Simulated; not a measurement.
Crystal: TiSe2.

```xyz
3
Lattice="3.5360 0.0000 0.0000 -1.7680 3.0623 0.0000 0.0000 0.0000 6.0040" Properties=species:S:1:pos:R:3 pbc="T T T"
Se    1.7680    1.0208    4.4718
Se    0.0000    2.0415    1.5322
Ti    0.0000    0.0000    0.0000
```

Below is the output of the program for this cell. Logs are shortened: lines on timing, memory, paths and dates and some standing lists are left out, and cuts for length are marked.

```text
Warning: basis.ecutwfc = 350 eV is below the records' recommended 420 eV, and the density's cutoff is lower with it unless basis.ecutrho_ratio is high enough to keep the records' density cutoff: compare with a run at a higher cutoff
Warning: RAYON_NUM_THREADS=2 ignored (pool sized by the plan → 2); use --threads N
Engine: dft, x86_64-unknown-linux-gnu
Pseudopotentials: kind: paw
Pseudopotential: Se, paw, valence charge 16, recommended cutoff 420 eV (normal), Se.paw
Pseudopotential: Ti, paw, valence charge 12, recommended cutoff 420 eV (normal), Ti.paw
Functional definition: PBE
  parameter kappa = 0.804
  parameter beta = 0.06672455060314922
  exchange = pbe_x(kappa = kappa, mu = beta*pi^2/3)
  correlation = pbe_c(beta = beta)
Crystal: 3 atoms, lattice volume = 65.012 Å³
Basis set: ecut = 350 eV, 979 PW (Γ), exchange–correlation on 48×48×80 points (8 copies of the dense FFT grid, shifted against one another)
Bands: 27, of which v1, the nominal top of the filled ones, is band 22 counted from 1 (21 counted from 0)
Symmetry: 12 space group operations
Space group: P-3m1 (ITA 164), of the structure as read, at distance tolerance 4.0e-5 Å
k-points: 50 of 405
Non-local potential: Se, projectors of the file, l = 0: 2, l = 1: 2, l = 2: 3, l = 3: 1
Non-local potential: Ti, projectors of the file, l = 0: 3, l = 1: 2, l = 2: 3, l = 3: 1
PAW form: soft (Blöchl's): semilocal exchange-correlation on the pseudo side does not see the compensation charge
PAW one-centre angular grid: Se, 590 points (default); XC on 64 Gauss nodes
PAW one-centre angular grid: Ti, 590 points (default); XC on 64 Gauss nodes
Initial density: superposition of atomic densities (neutral atoms: chi_scale 0, normalization atom), corrected by the library's trained network
Initial wavefunctions: pseudopotential atomic-orbital guess
Functional: x = pbe(κ = 0.804, μ = 0.2195149727645171), c = pbe(β = 0.06672455060314922)
SCF iter   1: F=—  HF=-13441.166399 eV  |F-HF|=—  |Δ(HF+E_count)|=         —  Δρ=2.53e-3  dr2=8.60e-3  ethr=1.77e-3  ⟨swp⟩=5.5  Hψ=4921  notcnv=0
preconditioner: auto → LDOS  [metal: Δε(μ)=0.052 eV  Ē_g=7.189 eV  σ=0.050 eV  W_gap=0.26  n_scr=22 (ndim 8)  ℏωp=18.4 eV  f_vac=0.031  D(μ)=0.79/eV (n_scr^D=2)  β→1.0]
SCF iter   2: F=—  HF=-13441.170182 eV  |F-HF|=—  |Δ(HF+E_count)|=   3.78e-3  Δρ=5.00e-3  dr2=3.53e-2  ethr=1.95e-5  ⟨swp⟩=2.0  Hψ=2296  notcnv=0
SCF iter   3: F=—  HF=-13441.166451 eV  |F-HF|=—  |Δ(HF+E_count)|=   3.73e-3  Δρ=2.78e-4  dr2=7.66e-5  ethr=1.95e-5  ⟨swp⟩=2.0  Hψ=1895  notcnv=0
SCF iter   4: F=—  HF=-13441.166449 eV  |F-HF|=—  |Δ(HF+E_count)|=   2.13e-6  Δρ=6.90e-5  dr2=7.84e-6  ethr=1.74e-7  ⟨swp⟩=2.0  Hψ=2355  notcnv=0
SCF iter   5: F=—  HF=-13441.166447 eV  |F-HF|=—  |Δ(HF+E_count)|=   1.79e-6  Δρ=2.07e-5  dr2=2.67e-7  ethr=1.78e-8  ⟨swp⟩=2.1  Hψ=2364  notcnv=0
SCF iter   6: F=-13441.166447 eV  HF=-13441.166447 eV  |F-HF|=3.71e-10  |Δ(HF+E_count)|=   1.03e-9  Δρ=3.31e-6  dr2=6.48e-9  ethr=2.27e-10  ⟨swp⟩=5.1  Hψ=5574  notcnv=0
SCF 1 converged in 6 iterations: F = -13441.166447 eV  dr2 = 6.48e-9
  greatest PAW one-centre occupation: 1.000 electrons in one spin orbital (limit 2), on the Se atom at site 1 (counted from 0), in its partial waves of l = 2
SCF converged after 6 iterations
Free energy (F): -13441.166447 eV
Harris-Foulkes:  -13441.166447 eV  (|F-HF|=3.71e-10)
Internal energy: -13441.160034 eV  (E = F + TS)
E sigma→0 (E₀):  -13441.163240 eV
Entropy (-TS):   -0.006414 eV (-2.138 meV/atom)
Fermi energy:    9.659946 eV
--- Per-component energies (eV) ---
  E_band       = -922.621320
  E_kinetic    = 509.594807
  E_local      = -5778.014034  (includes V_loc(G=0)·N_el)
  E_nonlocal   = -1184.777947
  E_hartree    = 2790.953855
  E_xc         = -307.022046
  E_vxc        = -319.812853  (∫ρ·V_xc dr)
  E_paw        = -4869.249851  (= ΣΔE_a)
  E_vpaw       = 268.479693  (= ΣTr[D̂ρ^β])
  E_aug_tail   = 0.001999  (compensation charges beyond the density's cutoff)
  E_ewald      = -4602.646816
  E_smearing   = -0.006414  (= −TS)
  E_closure    = 0.000000  (closes the sum)
  Σ components = -13441.166447   (vs F -13441.166447, Δ=0.00e0)
--- Forces (eV/Å), atoms counted from 1 ---
  atom   1  Se    -0.00000000     0.00000000    -0.07434922
  atom   2  Se     0.00000000    -0.00000000     0.07434922
  atom   3  Ti     0.00000000     0.00000000     0.00000000
  max |Σ_I F_I| component: 4.63e-18 eV/Å
--- Stress (GPa, compression-positive) ---
        1.075718       0.000000      -0.000000
        0.000000       1.075718      -0.000000
       -0.000000      -0.000000       2.256828
  P = ⅓ Tr σ = 1.4694 GPa (14.694 kbar)
--- Band table (eV; the first three rows and the last of 50) ---
  k-point 0: bands = ["-47.9338", "-37.6471", "-37.6471", "-37.6468", "-37.6468", "-37.6385", "-37.6385", "-37.6379", "-37.6379", "-37.6334", "-37.6330", "-24.1626", "-24.1512", "-24.1512", "-4.3042", "-2.8740", "4.3088", "7.3438", "7.3438", "9.8380", "10.1182", "10.1182", "10.1291", "10.1291", "10.3101", "12.9742", "12.9742"]
  k-point 1: bands = ["-47.9338", "-37.6472", "-37.6472", "-37.6467", "-37.6467", "-37.6385", "-37.6385", "-37.6379", "-37.6379", "-37.6334", "-37.6330", "-24.1628", "-24.1512", "-24.1512", "-4.2100", "-3.0321", "4.6800", "7.3624", "7.3624", "8.8388", "10.0469", "10.0469", "10.1169", "10.1169", "10.6997", "13.0874", "13.0874"]
  k-point 2: bands = ["-47.9338", "-37.6473", "-37.6473", "-37.6466", "-37.6466", "-37.6384", "-37.6384", "-37.6380", "-37.6380", "-37.6333", "-37.6331", "-24.1627", "-24.1513", "-24.1513", "-3.9780", "-3.3617", "5.5922", "7.3937", "7.3937", "7.4487", "9.9290", "9.9290", "10.1063", "10.1063", "10.8660", "13.2674", "13.2674"]
  k-point 49: bands = ["-47.9258", "-37.6466", "-37.6461", "-37.6461", "-37.6453", "-37.6385", "-37.6385", "-37.6383", "-37.6380", "-37.6322", "-37.6322", "-24.2126", "-24.2126", "-24.1398", "-2.5449", "-2.5449", "5.4078", "5.4078", "5.7745", "6.6360", "7.5360", "7.5360", "10.7693", "10.9488", "10.9488", "12.9734", "12.9734"]
```

Problem. Write the input and the command behind it.

Solution. Single point with PBE, no spin polarisation. The files as run (others can give the same):

input.yaml
```yaml
crystal:
  lattice:
    - [3.536, 0.0, 0.0]
    - [-1.768, 3.0622658278, 0.0]
    - [0.0, 0.0, 6.004]
  atoms:
    - { symbol: Se, position: [0.6666666667, 0.3333333333, 0.7448] }
    - { symbol: Se, position: [0.3333333333, 0.6666666667, 0.2552] }
    - { symbol: Ti, position: [0.0, 0.0, 0.0] }
hamiltonian:
  xc: pbe
  pseudopotentials: { kind: paw }
kpoints:
  mp_grid: { grid: [9, 9, 5] }
scf:
  occupations: { method: fermi_dirac, width: 0.05 }
basis:
  ecutwfc: "350 eV"
output:
  forces: true
  stress: true
  eigenvalues: true
```

Potentials or basis: built-in PAW.
Run with:
```bash
$ dft run input.yaml --threads 2 --pin off --max-ram 5120MiB --backend cpu --events-out ev --progress --plain --runs-dir out
```

Caveat: the pressure holds a Pulay correction of +0.4 GPa for the finite cutoff; this functional lacks dispersion, which binds the layers, so the pressure and a relaxed spacing across them are unreliable; the cutoff lies under the one recommended for these potentials.

The PBE single point behind this (3 atoms in its input) needed 0.74 s of wall time on 2 threads of AMD EPYC 9B45 (Zen 5), with a peak memory of 0.42 GiB. The host was shared with other jobs. The program was a development build.
